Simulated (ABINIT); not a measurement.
Here is an ABINIT 10.8.3 (patched build) calculation.

The input run.abi:

```
# Datasets: ground state, then fixed potential
ndtset 2

# Pseudopotentials
pp_dirpath "./"
pseudos "Sb.GGA_PBE-JTH_sp.xml, Y.GGA_PBE-JTH.xml"

# Structure
acell 4.3769909755 4.3769909755 4.3769909755 Angstrom
rprim
     0.0000000000     0.7071067812     0.7071067812
     0.7071067812     0.0000000000     0.7071067812
     0.7071067812     0.7071067812     0.0000000000
ntypat 2
znucl 51 39
natom 2
typat 1 2
xred
     0.0000000000     0.0000000000     0.0000000000
     0.5000000000     0.5000000000     0.5000000000

# Plane-wave basis
ecut 20.0
pawecutdg 40.0

# Exchange and correlation
ixc -116133

# Bands and occupations
occopt 3
tsmear 0.05 eV

# SCF cycle
nstep 100

# Output
iomode 3
prtwf 0
prteig 0
prtebands 0
prtden1 1

# Dataset 1
kptopt1 1
ngkpt1 8 8 8
nshiftk1 1
shiftk1 0.0 0.0 0.0
nband1 12
tolvrs1 1.0e-9

# Dataset 2: bands along G-X-W-K-G-L-U-W-L-K
iscf2 -2
getden2 1
nband2 18
nbdbuf2 4
tolwfr2 1.0e-11
kptopt2 -9
ndivsm2 6
prteig2 1
kptbounds2
     0.0000000000     0.0000000000     0.0000000000
     0.5000000000     0.0000000000     0.5000000000
     0.5000000000     0.2500000000     0.7500000000
     0.3750000000     0.3750000000     0.7500000000
     0.0000000000     0.0000000000     0.0000000000
     0.5000000000     0.5000000000     0.5000000000
     0.6250000000     0.2500000000     0.6250000000
     0.5000000000     0.2500000000     0.7500000000
     0.5000000000     0.5000000000     0.5000000000
     0.3750000000     0.3750000000     0.7500000000
```

Potentials or basis: JTH PAW PBE v2.0 sp.

Launch:

```bash
$ abinit run.abi > log 2>&1
```

(1) Predict the pressure.

(2) Estimate the band gap on the k mesh.

Answers

(1) -2.1 GPa.

(2) none (metal or under the smearing width).

Caveat: the PAW data sets were made with another functional, which shifts forces and pressure a little; spin-orbit coupling is left out, which moves the levels of the heavy elements; this set keeps more shells in the core, which shifts pressures and gaps.

Time and hardware: the PBEsol band structure behind this (2 atoms in its input) took 86 s on one thread of Arm Neoverse V1. The host was shared with other jobs.
